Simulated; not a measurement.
# TiCo2 (Fd-3m): reference runs

Reference runs on TiCo2: the cell as given and a disturbed copy.

All numbers are computed with an electronic-structure code; they aren't measurements. Logs are shortened: lines on timing, memory, paths and dates and some standing lists are left out, and cuts for length are marked.

### 1 The crystal as given

The structure is cubic, space group Fd-3m (No. 227). Conventional cell: a = 6.704 Å, b = 6.704 Å, c = 6.704 Å, α = 90.00°, β = 90.00°, γ = 90.00°. Co (site symmetry -3m) has 6 Co at 2.37 Å as nearest neighbours. Around Ti (site symmetry -43m) lie 12 Co at 2.78 Å and 4 Ti at 2.90 Å.

### 2 Single point, PBE, collinear spin, ferromagnetic start

The input, input.yaml:

```yaml
crystal:
  lattice:
    - [0.0, 3.352, 3.352]
    - [3.352, 0.0, 3.352]
    - [3.352, 3.352, 0.0]
  atoms:
    - { symbol: Co, position: [0.125, 0.625, 0.125], spin: 2.0 }
    - { symbol: Co, position: [0.125, 0.125, 0.625], spin: 2.0 }
    - { symbol: Co, position: [0.625, 0.125, 0.125], spin: 2.0 }
    - { symbol: Co, position: [0.125, 0.125, 0.125], spin: 2.0 }
    - { symbol: Ti, position: [0.75, 0.75, 0.75], spin: 1.0 }
    - { symbol: Ti, position: [0.5, 0.5, 0.5], spin: 1.0 }
hamiltonian:
  xc: pbe
  pseudopotentials: { kind: paw }
magnetization:
  spin_polarized: true
kpoints:
  mp_grid: { grid: [7, 7, 7] }
scf:
  occupations: { method: fermi_dirac, width: 0.05 }
output:
  forces: true
  stress: true
  eigenvalues: true
```

Potentials or basis: built-in PAW.

On the command line:

```bash
$ dft run input.yaml --threads 2 --pin off --max-ram 5120MiB --backend cpu --events-out ev --progress --plain --runs-dir out
```

Output:

```text
Warning: RAYON_NUM_THREADS=2 ignored (pool sized by the plan → 2); use --threads N
Engine: dft, aarch64-unknown-linux-gnu
Pseudopotentials: kind: paw
Pseudopotential: Co, paw, valence charge 17, recommended cutoff 420 eV (normal), Co.paw
Pseudopotential: Ti, paw, valence charge 12, recommended cutoff 420 eV (normal), Ti.paw
Functional definition: PBE
  parameter kappa = 0.804
  parameter beta = 0.06672455060314922
  exchange = pbe_x(kappa = kappa, mu = beta*pi^2/3)
  correlation = pbe_c(beta = beta)
Crystal: 6 atoms, lattice volume = 75.326 Å³
Basis set: ecut = 420 eV, 1459 PW (Γ), exchange–correlation on 64×64×64 points (8 copies of the dense FFT grid, shifted against one another)
Bands: 62, of which v1, the nominal top of the filled ones, is band 46 counted from 1 (45 counted from 0)
Symmetry: 48 space group operations
Space group: Fd-3m (ITA 227), of the structure as read, at distance tolerance 4.2e-5 Å
Magnetic group: BNS 227.128 (UNI 1630), of the structure as read, at distance tolerance 4.2e-5 Å
k-points: 20 of 343
Non-local potential: Co, projectors of the file, l = 0: 3, l = 1: 2, l = 2: 3, l = 3: 1
Non-local potential: Ti, projectors of the file, l = 0: 3, l = 1: 2, l = 2: 3, l = 3: 1
PAW form: soft (Blöchl's): semilocal exchange-correlation on the pseudo side does not see the compensation charge
PAW one-centre angular grid: Co, 590 points (default); XC on 64 Gauss nodes
PAW one-centre angular grid: Ti, 590 points (default); XC on 64 Gauss nodes
Initial density: superposition of atomic densities (chi_scale 0.1, normalization cell)
Starting moments: Σ|m| = 10 μB on 6 of 6 sites
Initial wavefunctions: pseudopotential atomic-orbital guess
Functional: x = pbe(κ = 0.804, μ = 0.2195149727645171), c = pbe(β = 0.06672455060314922)
SCF iter   1: F=—  HF=-25507.113543 eV  |F-HF|=—  |Δ(HF+E_count)|=         —  Δρ=1.48e-1 (↑1.48e-1 ↓4.91e-2)  dr2=7.64e0  dr2_m=5.88e0  M=3.985 μB ∫|m|=4.772 μB  β_m=0.30  ethr=3.10e-3  ⟨swp⟩=4.4  Hψ=7166  notcnv=0  defer=27
Mixer restart at iter 1: flushing history
preconditioner: auto → Kerker (q_TF=auto, 2.821 Å⁻¹)  [metal: Δε(μ)=0.020 eV  Ē_g=5.914 eV  σ=0.050 eV  W_gap=0.10  n_scr=26 (ndim 8)  ℏωp=28.4 eV  f_vac=0.000  D(μ)=4.33/eV (n_scr^D=50)]
spin=Collinear: Kerker preconditioning applied to the charge; magnetization (m = ρ↑ − ρ↓) channel mixes plain (no charge-response kernel on spin).
SCF iter   2: F=—  HF=-25503.683373 eV  |F-HF|=—  |Δ(HF+E_count)|=    3.43e0  Δρ=8.06e-2 (↑8.06e-2 ↓6.32e-2)  dr2=3.01e0  dr2_m=3.24e0  M=3.707 μB ∫|m|=4.678 μB  β_m=0.49  ethr=3.10e-3  ⟨swp⟩=2.0  Hψ=4213  notcnv=0  defer=118
SCF iter   3: F=—  HF=-25505.131965 eV  |F-HF|=—  |Δ(HF+E_count)|=    1.45e0  Δρ=4.19e-2 (↑4.19e-2 ↓3.99e-2)  dr2=1.16e0  dr2_m=1.06e0  M=3.149 μB ∫|m|=4.390 μB  β_m=0.75  ethr=3.10e-3  ⟨swp⟩=2.5  Hψ=3882  notcnv=0  defer=118
SCF iter   4: F=—  HF=-25505.856658 eV  |F-HF|=—  |Δ(HF+E_count)|=   7.25e-1  Δρ=2.58e-2 (↑5.96e-3 ↓2.58e-2)  dr2=6.51e-1  dr2_m=9.21e-2  M=2.218 μB ∫|m|=3.926 μB  β_m=0.85  ethr=1.26e-3  ⟨swp⟩=2.5  Hψ=3774  notcnv=0  defer=114
SCF iter   5: F=—  HF=-25505.746505 eV  |F-HF|=—  |Δ(HF+E_count)|=   1.10e-1  Δρ=2.52e-2 (↑1.33e-2 ↓2.52e-2)  dr2=8.76e-1  dr2_m=3.10e-2  M=2.127 μB ∫|m|=3.934 μB  β_m=0.91  ethr=7.07e-4  ⟨swp⟩=2.2  Hψ=3939  notcnv=0  defer=112
SCF iter   6: F=—  HF=-25505.817391 eV  |F-HF|=—  |Δ(HF+E_count)|=   7.09e-2  Δρ=1.35e-2 (↑7.38e-3 ↓1.35e-2)  dr2=2.48e-1  dr2_m=7.81e-3  M=2.252 μB ∫|m|=4.065 μB  β_m=0.94  ethr=7.07e-4  ⟨swp⟩=2.0  Hψ=3311  notcnv=0  defer=108
SCF iter   7: F=—  HF=-25505.815307 eV  |F-HF|=—  |Δ(HF+E_count)|=   2.08e-3  Δρ=1.02e-3 (↑9.12e-4 ↓1.02e-3)  dr2=2.63e-3  dr2_m=8.57e-5  M=2.295 μB ∫|m|=4.126 μB  β_m=0.97  ethr=2.69e-4  ⟨swp⟩=2.1  Hψ=3760  notcnv=0  defer=108
SCF iter   8: F=—  HF=-25505.815502 eV  |F-HF|=—  |Δ(HF+E_count)|=   1.95e-4  Δρ=5.64e-4 (↑3.13e-4 ↓5.64e-4)  dr2=3.80e-4  dr2_m=5.14e-5  M=2.287 μB ∫|m|=4.137 μB  β_m=0.99  ethr=2.86e-6  ⟨swp⟩=2.1  Hψ=4461  notcnv=0  defer=108
SCF iter   9: F=—  HF=-25505.815601 eV  |F-HF|=—  |Δ(HF+E_count)|=   9.91e-5  Δρ=3.18e-4 (↑1.77e-4 ↓3.18e-4)  dr2=1.57e-4  dr2_m=1.73e-5  M=2.284 μB ∫|m|=4.136 μB  β_m=0.99  ethr=4.13e-7  ⟨swp⟩=2.4  Hψ=3552  notcnv=0  defer=108
SCF iter  10: F=—  HF=-25505.815600 eV  |F-HF|=—  |Δ(HF+E_count)|=   1.36e-6  Δρ=3.94e-5 (↑2.68e-5 ↓3.94e-5)  dr2=2.21e-7  dr2_m=5.99e-7  M=2.281 μB ∫|m|=4.138 μB  β_m=1.00  ethr=1.70e-7  ⟨swp⟩=2.3  Hψ=3391  notcnv=0  defer=108
SCF iter  11: F=—  HF=-25505.815601 eV  |F-HF|=—  |Δ(HF+E_count)|=   1.10e-6  Δρ=2.79e-5 (↑6.80e-6 ↓2.79e-5)  dr2=3.20e-7  dr2_m=1.75e-7  M=2.280 μB ∫|m|=4.139 μB  β_m=1.00  ethr=2.40e-10  ⟨swp⟩=2.2  Hψ=4414  notcnv=0  defer=108
SCF iter  12: F=—  HF=-25505.815601 eV  |F-HF|=—  |Δ(HF+E_count)|=   1.53e-8  Δρ=8.55e-6 (↑4.08e-6 ↓8.55e-6)  dr2=3.68e-8  dr2_m=1.48e-8  M=2.280 μB ∫|m|=4.139 μB  β_m=1.00  ethr=2.40e-10  ⟨swp⟩=1.9  Hψ=2899  notcnv=0  defer=108
SCF iter  13: F=—  HF=-25505.815601 eV  |F-HF|=—  |Δ(HF+E_count)|=  6.18e-11  Δρ=5.09e-6 (↑5.09e-6 ↓1.27e-6)  dr2=3.36e-8  dr2_m=2.73e-9  M=2.280 μB ∫|m|=4.140 μB  β_m=0.90  ethr=4.00e-11  ⟨swp⟩=2.1  Hψ=4124  notcnv=0  defer=108
SCF iter  14: F=—  HF=-25505.815601 eV  |F-HF|=—  |Δ(HF+E_count)|=   2.71e-9  Δρ=6.84e-6 (↑1.19e-6 ↓6.84e-6)  dr2=3.33e-8  dr2_m=6.18e-9  M=2.280 μB ∫|m|=4.140 μB  β_m=0.89  ethr=3.65e-11  ⟨swp⟩=2.0  Hψ=3353  notcnv=0  defer=108
SCF iter  15: F=—  HF=-25505.815601 eV  |F-HF|=—  |Δ(HF+E_count)|=   1.16e-9  Δρ=4.48e-6 (↑2.00e-6 ↓4.48e-6)  dr2=2.74e-8  dr2_m=1.21e-9  M=2.280 μB ∫|m|=4.140 μB  β_m=0.84  ethr=3.62e-11  ⟨swp⟩=1.1  Hψ=2482  notcnv=0  defer=108
SCF iter  16: F=-25505.815601 eV  HF=-25505.815601 eV  |F-HF|=2.22e-8  |Δ(HF+E_count)|=  8.04e-10  Δρ=3.71e-6 (↑1.83e-6 ↓3.71e-6)  dr2=2.38e-8  dr2_m=6.91e-10  M=2.280 μB ∫|m|=4.140 μB  ethr=2.98e-11  ⟨swp⟩=8.2  Hψ=7402  notcnv=0
SCF 1 converged in 16 iterations: F = -25505.815601 eV  dr2 = 2.38e-8
SCF converged after 16 iterations
Magnetization: 2.2803 μB (47.1402 up, 44.8598 down)
Absolute magnetization: 4.1402 μB (∫|ρ↑−ρ↓|, with the PAW one-centre terms)
Spin contamination: 0.3185 ħ² per cell (⟨S²⟩ above its minimum at these occupations)
Per-site moments (μB) at R_I (Å): [(0.7983617926227313, 0.9777165463466391), (0.7983617926227315, 0.9777165463466391), (0.7983617926227319, 0.9777165463466391), (0.7983617926227318, 0.9777165463466391), (-0.32148533836310256, 1.1464742744061027), (-0.321485338363102, 1.1464742744061027)]
Free energy (F): -25505.815601 eV
Harris-Foulkes:  -25505.815601 eV  (|F-HF|=2.22e-8)
Internal energy: -25505.745868 eV  (E = F + TS)
E sigma→0 (E₀):  -25505.780735 eV
Entropy (-TS):   -0.069733 eV (-11.622 meV/atom)
Fermi energy:    17.039823 eV
--- Per-component energies (eV) ---
  E_band       = -1324.574133
  E_kinetic    = 2367.284268
  E_local      = -14360.714656  (includes V_loc(G=0)·N_el)
  E_nonlocal   = 1819.715500
  E_hartree    = 6103.786557
  E_xc         = -834.829470
  E_vxc        = -1069.825606  (∫ρ·V_xc dr)
  E_paw        = -8150.100532  (= ΣΔE_a)
  E_vpaw       = -2288.624520  (= ΣTr[D̂ρ^β])
  E_aug_tail   = 0.000544  (compensation charges beyond the density's cutoff)
  E_ewald      = -12450.888079
  E_smearing   = -0.069733  (= −TS)
  E_closure    = 0.000000  (closes the sum)
  Σ components = -25505.815601   (vs F -25505.815601, Δ=0.00e0)
--- Forces (eV/Å), atoms counted from 1 ---
  atom   1  Co     0.00000000    -0.00000000    -0.00000000
  atom   2  Co     0.00000000    -0.00000000    -0.00000000
  atom   3  Co     0.00000000     0.00000000     0.00000000
  atom   4  Co     0.00000000    -0.00000000     0.00000000
  atom   5  Ti     0.00000000     0.00000000    -0.00000000
  atom   6  Ti     0.00000000     0.00000000     0.00000000
  max |Σ_I F_I| component: 1.62e-17 eV/Å
--- Stress (GPa, compression-positive) ---
       -3.497099      -0.000000       0.000000
        0.000000      -3.497099       0.000000
        0.000000       0.000000      -3.497099
  P = ⅓ Tr σ = -3.4971 GPa (-34.971 kbar)
--- Band table (eV; the first three rows and the last of 40) ---
  k-point 0 ↑: bands = ["-78.5036", "-78.4364", "-78.4364", "-78.4364", "-42.0974", "-41.8348", "-41.8348", "-41.8348", "-41.7398", "-41.7398", "-41.5990", "-41.5990", "-41.5990", "-41.5877", "-41.5877", "-41.5877", "-39.9518", "-39.8700", "-16.2496", "-16.2496", "-16.2496", "-16.0668", "-16.0668", "-16.0668", "8.9317", "12.0992", "12.8804", "12.8804", "12.8804", "13.6554", "13.6554", "13.6554", "13.9546", "13.9546", "15.8596", "15.8596", "15.8596", "15.8697", "15.8697", "15.9231", "15.9231", "15.9624", "15.9624", "15.9624", "16.4002", "16.4002", "16.4002", "17.3422", "17.3422", "17.3422", "17.9563", "17.9563", "17.9563", "18.2508", "19.6003", "19.6003", "22.5555", "22.5555", "22.5555", "24.8842", "24.8842", "24.8842"]
  k-point 1 ↑: bands = ["-78.5012", "-78.4388", "-78.4364", "-78.4364", "-42.0834", "-41.8328", "-41.8287", "-41.8287", "-41.7365", "-41.7365", "-41.6159", "-41.6037", "-41.6037", "-41.5925", "-41.5925", "-41.5877", "-39.9483", "-39.8731", "-16.2533", "-16.2533", "-16.2483", "-16.0692", "-16.0630", "-16.0630", "9.1584", "12.1883", "12.9079", "12.9328", "12.9328", "13.5507", "13.7173", "13.7173", "14.0003", "14.0003", "15.5190", "15.5190", "15.5716", "15.6188", "15.6188", "15.9272", "15.9272", "15.9535", "16.1998", "16.1998", "16.2717", "16.5755", "16.5755", "17.1614", "17.3421", "17.4521", "17.4521", "17.9133", "17.9133", "19.0106", "19.5543", "19.5543", "21.5394", "22.3953", "22.3953", "24.7987", "24.7987", "25.2130"]
  k-point 2 ↑: bands = ["-78.4948", "-78.4453", "-78.4364", "-78.4364", "-42.0490", "-41.8253", "-41.8152", "-41.8152", "-41.7243", "-41.7243", "-41.6602", "-41.6272", "-41.6272", "-41.5949", "-41.5949", "-41.5877", "-39.9393", "-39.8809", "-16.2611", "-16.2611", "-16.2473", "-16.0727", "-16.0549", "-16.0549", "9.8006", "12.3298", "13.0152", "13.0643", "13.0643", "13.2685", "13.8832", "13.8832", "14.1485", "14.1485", "14.9440", "15.1072", "15.1072", "15.1973", "15.1973", "15.4339", "15.9334", "15.9466", "15.9466", "16.1703", "16.1703", "17.0333", "17.0811", "17.0811", "17.3420", "17.4338", "17.4338", "17.9612", "17.9612", "19.5022", "19.5022", "19.5363", "20.2959", "21.8340", "21.8340", "24.2962", "24.2962", "25.5467"]
  k-point 19 ↓: bands = ["-77.5192", "-77.5097", "-77.4800", "-77.4800", "-40.9856", "-40.9342", "-40.8401", "-40.8333", "-40.8044", "-40.7880", "-40.7526", "-40.7497", "-40.7099", "-40.7029", "-40.6939", "-40.6681", "-40.1969", "-40.1880", "-16.5840", "-16.5754", "-16.4686", "-16.4300", "-16.3216", "-16.3150", "11.8422", "12.3471", "12.9009", "13.3248", "14.0156", "14.1761", "14.3990", "14.4861", "14.6109", "14.6850", "14.8300", "15.0552", "15.1705", "15.3226", "15.4905", "15.5516", "15.7847", "16.0013", "16.4143", "16.4166", "17.1403", "17.2968", "17.4980", "17.5471", "17.8256", "17.8455", "18.1757", "18.3810", "18.7405", "19.0041", "19.0778", "19.2826", "19.4315", "19.6200", "22.1623", "23.8083", "25.8198", "25.8501"]
```

Run time: 12 s. Hardware: 2 threads of Arm Neoverse V2, shared host; peak memory 0.5 GiB.

Results:

| Property | Result |
| --- | --- |
| Free energy | -25505.8156 eV |
| Pressure | -3.5 GPa |
| Band gap on the k mesh | none (metal or under the smearing width) |
| Net moment | 2.28 μB per cell |
| Absolute moment | 4.14 μB per cell |
| Site moments | Co +0.80; Ti -0.32 μB |

Levels at points of the mesh, in eV from the Fermi level:
Spin up:
```
           k point  band 43  band 44  band 45  band 46  band 47  band 48  band 49  band 50  band 51  band 52
(0.00, 0.00, 0.00)    -1.08    -1.08    -0.64    -0.64    -0.64     0.30     0.30     0.30     0.92     0.92
```
Spin down:
```tsv
k point	band 41	band 42	band 43	band 44	band 45	band 46	band 47	band 48	band 49	band 50
(0.00, 0.00, 0.00)	-0.53	-0.53	-0.25	-0.25	-0.17	-0.17	-0.17	1.04	1.04	1.04
```

Caveat: the starting moments weren't kept.

(Part 1 of 2 ends here.)
